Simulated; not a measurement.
# Cost of a DFT run on Na4Hf2Ge3O12

```yaml
crystal:
  lattice:
    - [4.7191530169, 2.7246042647, 7.399266503]
    - [-4.7191530169, 2.7246042647, 7.399266503]
    - [0.0, -5.4492085293, 7.399266503]
  atoms:
    - { symbol: Na, position: [0.0, 0.0, 0.0] }
    - { symbol: Na, position: [0.36954069, 0.13045931, 0.75] }
    - { symbol: Na, position: [0.13045931, 0.75, 0.36954069] }
    - { symbol: Na, position: [0.75, 0.36954069, 0.13045931] }
    - { symbol: Na, position: [0.25, 0.63045931, 0.86954069] }
    - { symbol: Na, position: [0.86954069, 0.25, 0.63045931] }
    - { symbol: Na, position: [0.5, 0.5, 0.5] }
    - { symbol: Na, position: [0.63045931, 0.86954069, 0.25] }
    - { symbol: Hf, position: [0.35680981, 0.35680981, 0.35680981] }
    - { symbol: Hf, position: [0.85680981, 0.85680981, 0.85680981] }
    - { symbol: Hf, position: [0.64319019, 0.64319019, 0.64319019] }
    - { symbol: Hf, position: [0.14319019, 0.14319019, 0.14319019] }
    - { symbol: Ge, position: [0.95599964, 0.54400036, 0.25] }
    - { symbol: Ge, position: [0.75, 0.04400036, 0.45599964] }
    - { symbol: Ge, position: [0.25, 0.95599964, 0.54400036] }
    - { symbol: Ge, position: [0.04400036, 0.45599964, 0.75] }
    - { symbol: Ge, position: [0.45599964, 0.75, 0.04400036] }
    - { symbol: Ge, position: [0.54400036, 0.25, 0.95599964] }
    - { symbol: O, position: [0.70256942, 0.86535984, 0.48996181] }
    - { symbol: O, position: [0.48996181, 0.70256942, 0.86535984] }
    - { symbol: O, position: [0.86535984, 0.48996181, 0.70256942] }
    - { symbol: O, position: [0.79743058, 0.01003819, 0.63464016] }
    - { symbol: O, position: [0.63464016, 0.79743058, 0.01003819] }
    - { symbol: O, position: [0.01003819, 0.63464016, 0.79743058] }
    - { symbol: O, position: [0.29743058, 0.13464016, 0.51003819] }
    - { symbol: O, position: [0.51003819, 0.29743058, 0.13464016] }
    - { symbol: O, position: [0.13464016, 0.51003819, 0.29743058] }
    - { symbol: O, position: [0.20256942, 0.98996181, 0.36535984] }
    - { symbol: O, position: [0.36535984, 0.20256942, 0.98996181] }
    - { symbol: O, position: [0.98996181, 0.36535984, 0.20256942] }
    - { symbol: O, position: [0.42234353, 0.75935064, 0.56178402] }
    - { symbol: O, position: [0.56178402, 0.42234353, 0.75935064] }
    - { symbol: O, position: [0.75935064, 0.56178402, 0.42234353] }
    - { symbol: O, position: [0.07765647, 0.93821598, 0.74064936] }
    - { symbol: O, position: [0.74064936, 0.07765647, 0.93821598] }
    - { symbol: O, position: [0.93821598, 0.74064936, 0.07765647] }
    - { symbol: O, position: [0.06178402, 0.25935064, 0.92234353] }
    - { symbol: O, position: [0.25935064, 0.92234353, 0.06178402] }
    - { symbol: O, position: [0.92234353, 0.06178402, 0.25935064] }
    - { symbol: O, position: [0.24064936, 0.43821598, 0.57765647] }
    - { symbol: O, position: [0.43821598, 0.57765647, 0.24064936] }
    - { symbol: O, position: [0.57765647, 0.24064936, 0.43821598] }
kpoints:
  mp_grid: { grid: [3, 3, 3] }
scf:
  occupations: { method: fermi_dirac, width: 0.02 }
hamiltonian:
  xc: r2scan
  pseudopotentials: { kind: paw }
output:
  forces: true
  stress: true
  populations: true
  efg:
    quadrupole_moments_barn: { Na: 0.104, Hf: 3.365, Ge: -0.196, O: -0.02558 }
    contact_densities: true
```

```sh
dft run input.yaml --threads 1 --pin off --max-ram 3072MiB --backend cpu --events-out ev --progress --plain --runs-dir out
```

It runs on 1 thread of Arm Neoverse V2 (aarch64; 8 cores open to the job, memory cap 3.0 GiB, no GPU), a shared host with a load of 0.4 a core.

**Question.** Estimate the wall time and the peak memory.

**Answer.** About 3.1 min of wall time (3.1 min of CPU time) and 2.7 GiB. The run holds 404 valence electrons in 244 bands, about 14457 plane waves a k-point and 6 irreducible k-points, and took 9 SCF iterations. Times on a shared host vary by tens of per cent.
